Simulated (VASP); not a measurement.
# HgSe (F-43m) in VASP: notebook, part 2 of 2

VASP 6.6.1. The steps go on from the part before.

### 3 Electric field gradients, PBE (volume scaled by 0.98, PAW files)

Contents of INCAR:

```
SYSTEM = HgSe
PREC = Accurate ; ENCUT = 520
EDIFF = 1E-8 ; ISMEAR = -1
SIGMA = 0.02 ; LREAL = .FALSE.
LASPH = .TRUE. ; NELM = 100
ALGO = Fast ; ISIF = 2
LWAVE = .FALSE. ; LCHARG = .FALSE.
GGA = PE ; LEFG = .TRUE.
NBANDS = 16
```

Contents of KPOINTS:

```
Automatic mesh
0
G
  9 9 9
  0 0 0
```

Contents of POSCAR:

```
HgSe
1.0
    0.0000000000      3.0156235471      3.0156235471
    3.0156235471      0.0000000000      3.0156235471
    3.0156235471      3.0156235471      0.0000000000
Hg Se
1 1
Direct
    0.0000000000      0.0000000000      0.0000000000
    0.7500000000      0.7500000000      0.7500000000
```

Potentials or basis: VASP PAW PBE potentials, release 64 (Hg, Se).

Launch:

```console
$ cat potpaw_PBE.64/Hg/POTCAR potpaw_PBE.64/Se/POTCAR > POTCAR
$ mpirun -np 1 vasp_std > vasp.out
```

OUTCAR:

```text
SYSTEM = HgSe
   PREC = Accurate
   ENCUT = 520
   EDIFF = 1E-8
   ISMEAR = -1
   LREAL = .FALSE.
   LASPH = .TRUE.
   NELM = 100
   ISIF = 2
   GGA = PE

 ion  position               nearest neighbor table
   1  0.000  0.000  0.000-   2 2.61   2 2.61   2 2.61   2 2.61
   2  0.750  0.750  0.750-   1 2.61   1 2.61   1 2.61   1 2.61

  LATTYP: Found a face centered cubic cell.
 ALAT       =     6.0312470942

  Lattice vectors:

 A1 = (   0.0000000000,   3.0156235471,   3.0156235471)
 A2 = (   3.0156235471,   0.0000000000,   3.0156235471)
 A3 = (   3.0156235471,   3.0156235471,   0.0000000000)

Analysis of symmetry for initial positions (statically):
=====================================================================
 Subroutine PRICEL returns:
 Original cell was already a primitive cell.

 Routine SETGRP: Setting up the symmetry group for a
 face centered cubic supercell.

 Subroutine GETGRP returns: Found 24 space group operations
[... 644 lines left out ...]
  volume of cell :       54.85
      direct lattice vectors                 reciprocal lattice vectors
     0.000000000  3.015623547  3.015623547    -0.165803189  0.165803189  0.165803189
     3.015623547  0.000000000  3.015623547     0.165803189 -0.165803189  0.165803189
     3.015623547  3.015623547  0.000000000     0.165803189  0.165803189 -0.165803189

 POSITION                                       TOTAL-FORCE (eV/Angst)
 -----------------------------------------------------------------------------------
      0.00000      0.00000      0.00000        -0.000000     -0.000000     -0.000000
      4.52344      4.52344      4.52344         0.000000      0.000000      0.000000
 -----------------------------------------------------------------------------------
    total drift:                                0.000000      0.000000      0.000000

  FREE ENERGIE OF THE ION-ELECTRON SYSTEM (eV)
  ---------------------------------------------------
  free  energy   TOTEN  =        -3.9623835177 eV

  energy  without entropy=       -3.9622746086  energy(sigma->0) =       -3.96232906

 Electric field gradients (V/A^2)
---------------------------------------------------------------------
 ion       V_xx      V_yy      V_zz      V_xy      V_xz      V_yz
---------------------------------------------------------------------
   1       0.000    -0.000    -0.000     0.000     0.000     0.000
   2       0.000    -0.000    -0.000    -0.000    -0.000    -0.000
---------------------------------------------------------------------

 Electric field gradients after diagonalization (V/A^2)
 (convention: |V_zz| > |V_xx| > |V_yy|)
----------------------------------------------------------------------
 ion       V_xx      V_yy      V_zz     asymmetry (V_yy - V_xx)/ V_zz
----------------------------------------------------------------------
   1      -0.000    -0.000     0.001       0.000
   2       0.000     0.000    -0.000       0.000
----------------------------------------------------------------------

           NMR quadrupolar parameters

 Cq : quadrupolar parameter    Cq=e*Q*V_zz/h
 eta: asymmetry parameters     (V_yy - V_xx)/ V_zz
 Q  : nuclear electric quadrupole moment in mb (millibarn)
----------------------------------------------------------------------
 ion       Cq(MHz)       eta       Q (mb)
----------------------------------------------------------------------
   1       0.000       0.000       1.000
   2      -0.000       0.000       1.000
----------------------------------------------------------------------
```

OSZICAR:

```text
N       E                     dE             d eps       ncg     rms          rms(c)
DAV:   1     0.111163401943E+03    0.11116E+03   -0.86195E+03  1128   0.101E+03
DAV:   2    -0.346628465065E+00   -0.11151E+03   -0.10400E+03  1336   0.241E+02
DAV:   3    -0.425712107884E+01   -0.39105E+01   -0.39016E+01  1360   0.463E+01
DAV:   4    -0.427292026045E+01   -0.15799E-01   -0.15798E-01  1392   0.301E+00
DAV:   5    -0.427300489808E+01   -0.84638E-04   -0.84638E-04  1392   0.195E-01    0.856E+00
RMM:   6    -0.397963836310E+01    0.29337E+00   -0.46381E-01  1121   0.449E+00    0.670E+00
RMM:   7    -0.396428404778E+01    0.15354E-01   -0.80948E-02  1154   0.147E+00    0.246E+00
RMM:   8    -0.396237906514E+01    0.19050E-02   -0.43211E-03  1234   0.620E-01    0.482E-01
RMM:   9    -0.396236367443E+01    0.15391E-04   -0.74631E-04  1255   0.224E-01    0.110E-01
RMM:  10    -0.396237345238E+01   -0.97779E-05   -0.40610E-05  1308   0.548E-02    0.521E-02
RMM:  11    -0.396238318924E+01   -0.97369E-05   -0.16106E-05  1235   0.354E-02    0.825E-03
RMM:  12    -0.396238359904E+01   -0.40980E-06   -0.15037E-06  1291   0.105E-02    0.163E-03
RMM:  13    -0.396238351588E+01    0.83158E-07   -0.33660E-07  1254   0.398E-03    0.110E-03
RMM:  14    -0.396238351768E+01   -0.17999E-08   -0.51075E-08  1086   0.167E-03
   1 F= -.39623835E+01 E0= -.39623291E+01  d E =-.108909E-03
```

Run time: 21 s. Hardware: 1 thread of Intel Xeon Platinum 8259CL at 2.50GHz (Skylake/Cascade Lake), shared host; peak memory 0.19 GiB.

Results:

| Item | Value |
| --- | --- |
| Free energy | -3.9624 eV |
| Pressure | 6.6 GPa |
| Band gap on the k mesh | none (metal or under the smearing width) |

Electric field gradients, principal values (V/Å²):
```tsv
atom	Vxx	Vyy	Vzz
1 Hg	0.000	0.000	0.001
2 Se	0.000	0.000	0.000
```

### 4 Electric field gradients, PBE (volume scaled by 1.02, PAW files)

Contents of INCAR:

```
PREC = Accurate ; ENCUT = 520
EDIFF = 1E-8 ; ISMEAR = -1
SIGMA = 0.02 ; LREAL = False
LASPH = True ; NELM = 100
ALGO = Normal ; ISIF = 2
LWAVE = False ; LCHARG = False
GGA = PE ; LEFG = True
NBANDS = 16
```

Contents of KPOINTS:

```
Automatic mesh
0
Gamma
  9 9 9
```

Contents of POSCAR:

```
HgSe
1.0
    0.0000000000      3.0561065462      3.0561065462
    3.0561065462      0.0000000000      3.0561065462
    3.0561065462      3.0561065462      0.0000000000
Hg Se
1 1
Direct
    0.0000000000      0.0000000000      0.0000000000
    0.7500000000      0.7500000000      0.7500000000
```

Potentials or basis: VASP PAW PBE potentials, release 64 (Hg, Se).

Launch:

```console
$ cat potpaw_PBE.64/Hg/POTCAR potpaw_PBE.64/Se/POTCAR > POTCAR
$ mpirun -np 1 vasp_std > vasp.out
```

OUTCAR:

```text
PREC = Accurate
   ENCUT = 520
   EDIFF = 1E-8
   ISMEAR = -1
   LREAL = False
   LASPH = True
   NELM = 100
   ISIF = 2
   GGA = PE

 ion  position               nearest neighbor table
   1  0.000  0.000  0.000-   2 2.65   2 2.65   2 2.65   2 2.65
   2  0.750  0.750  0.750-   1 2.65   1 2.65   1 2.65   1 2.65

  LATTYP: Found a face centered cubic cell.
 ALAT       =     6.1122130924

  Lattice vectors:

 A1 = (   0.0000000000,   3.0561065462,   3.0561065462)
 A2 = (   3.0561065462,   0.0000000000,   3.0561065462)
 A3 = (   3.0561065462,   3.0561065462,   0.0000000000)

Analysis of symmetry for initial positions (statically):
=====================================================================
 Subroutine PRICEL returns:
 Original cell was already a primitive cell.

 Routine SETGRP: Setting up the symmetry group for a
 face centered cubic supercell.

 Subroutine GETGRP returns: Found 24 space group operations
[... 643 lines left out ...]
  volume of cell :       57.09
      direct lattice vectors                 reciprocal lattice vectors
     0.000000000  3.056106546  3.056106546    -0.163606861  0.163606861  0.163606861
     3.056106546  0.000000000  3.056106546     0.163606861 -0.163606861  0.163606861
     3.056106546  3.056106546  0.000000000     0.163606861  0.163606861 -0.163606861

 POSITION                                       TOTAL-FORCE (eV/Angst)
 -----------------------------------------------------------------------------------
      0.00000      0.00000      0.00000        -0.000000     -0.000000     -0.000000
      4.58416      4.58416      4.58416         0.000000      0.000000      0.000000
 -----------------------------------------------------------------------------------
    total drift:                                0.000000      0.000000      0.000000

  FREE ENERGIE OF THE ION-ELECTRON SYSTEM (eV)
  ---------------------------------------------------
  free  energy   TOTEN  =        -4.0362375231 eV

  energy  without entropy=       -4.0361261271  energy(sigma->0) =       -4.03618183

 Electric field gradients (V/A^2)
---------------------------------------------------------------------
 ion       V_xx      V_yy      V_zz      V_xy      V_xz      V_yz
---------------------------------------------------------------------
   1       0.000     0.000     0.000    -0.000    -0.000    -0.000
   2       0.000     0.000     0.000     0.000     0.000     0.000
---------------------------------------------------------------------

 Electric field gradients after diagonalization (V/A^2)
 (convention: |V_zz| > |V_xx| > |V_yy|)
----------------------------------------------------------------------
 ion       V_xx      V_yy      V_zz     asymmetry (V_yy - V_xx)/ V_zz
----------------------------------------------------------------------
   1       0.000     0.000    -0.000       0.000
   2      -0.000    -0.000     0.000       0.000
----------------------------------------------------------------------

           NMR quadrupolar parameters

 Cq : quadrupolar parameter    Cq=e*Q*V_zz/h
 eta: asymmetry parameters     (V_yy - V_xx)/ V_zz
 Q  : nuclear electric quadrupole moment in mb (millibarn)
----------------------------------------------------------------------
 ion       Cq(MHz)       eta       Q (mb)
----------------------------------------------------------------------
   1      -0.000       0.000       1.000
   2       0.000       0.000       1.000
----------------------------------------------------------------------
```

It took 28 s on 1 thread of Intel Xeon Platinum 8259CL at 2.50GHz (Skylake/Cascade Lake), shared host; peak memory 0.19 GiB.

Results:

```
Free energy            : -4.0362 eV
Pressure               : 3.9 GPa
Band gap on the k mesh : none (metal or under the smearing width)
```

Electric field gradients, principal values (V/Å²):
| atom | Vxx | Vyy | Vzz |
| --- | --- | --- | --- |
| 1 Hg | 0.000 | 0.000 | 0.000 |
| 2 Se | 0.000 | 0.000 | 0.000 |

### 5 Summary

```tsv
task	cell	k mesh for the DOS	occupations for the DOS	gap on the mesh (eV)	pressure (GPa)
density of states	as given	14 × 14 × 14	tetrahedron	-	-
electric field gradients	volume scaled by 0.98, PAW files	-	-	none	6.6
electric field gradients	volume scaled by 1.02, PAW files	-	-	none	3.9
```

Alike in all rows: level PBE; potentials or basis VASP PAW PBE potentials, release 64 (Hg, Se); no spin polarisation; k mesh 9 × 9 × 9; cutoff (eV) 520; smearing fermi-dirac 0.02 eV.

Caveats: tetrahedron occupations give inexact forces and stress in metals (some runs).

Total energies depend on the potentials used, so only differences within one code and one set of settings carry meaning.
